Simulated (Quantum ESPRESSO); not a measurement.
CdCu2GeSe4 under changes of volume

One of the cells (22.826 Å³/atom); the others are scaled copies at fixed shape and fractional positions:

```
Cd Se Ge Cu
1.0
    -2.87410    2.87410    5.52665
     2.87410   -2.87410    5.52665
     2.87410    2.87410   -5.52665
Cd Se Ge Cu
1 4 1 2
Cartesian
  0.0000 0.0000 0.0000
  1.3192 -1.3192 4.0488
  1.3192 1.3192 7.0045
  -1.3192 1.3192 4.0488
  1.5549 1.5549 1.4778
  0.0000 0.0000 5.5267
  0.0000 2.8741 2.7633
  2.8741 0.0000 2.7633
```

```yaml
Program: Quantum ESPRESSO 7.5
Functional: PBEsol
Potentials_or_basis: GBRV 1.5 PBEsol
Cutoff: 762 eV
Density_cutoff: 6095 eV
k_mesh: 4 × 4 × 4
Occupations: fermi-dirac, width 0.05 eV
Spin: no spin polarisation
```

```csv
volume (Å³/atom),energy over the lowest point (meV/atom),pressure (GPa)
21.457,17.50,4.2
21.913,?,?
22.370,1.51,1.0
22.826,0.00,-0.4
23.283,2.21,-1.7
23.739,7.77,-2.8
24.196,16.30,-3.7
```

Q: What does the run at 21.913 Å³/atom give?

A: Energy over the lowest point 7.21 meV/atom; pressure 2.5 GPa.

Worked out: A Birch-Murnaghan fit of order 3 (a polynomial in V^(-2/3)) to the other rows has its minimum at 22.78 Å³/atom with B0 = V·E''(V) = 66 GPa and B' = 4.5 at fixed shape and positions, which overstates the stiffness. It gives 7.19 meV/atom at 21.913 Å³/atom, against the run's 7.21, and -dE/dV = 2.8 GPa, against 2.5.

Energies are extrapolated to zero smearing.

Caveats: all runs use coarse meshes; the run has no spin polarisation.

Time and hardware: 7 timed runs behind this (PBEsol single point; inputs of 8 atoms) took 2.7 to 3.6 min of wall time each (median 2.9 min), on 2 MPI ranks of Intel Xeon Platinum 8488C (Sapphire Rapids). Launch command: `OMP_NUM_THREADS=1 mpirun -n 2 pw.x -nk 2 -in pw.in > pw.out`. The hosts were shared with other jobs.
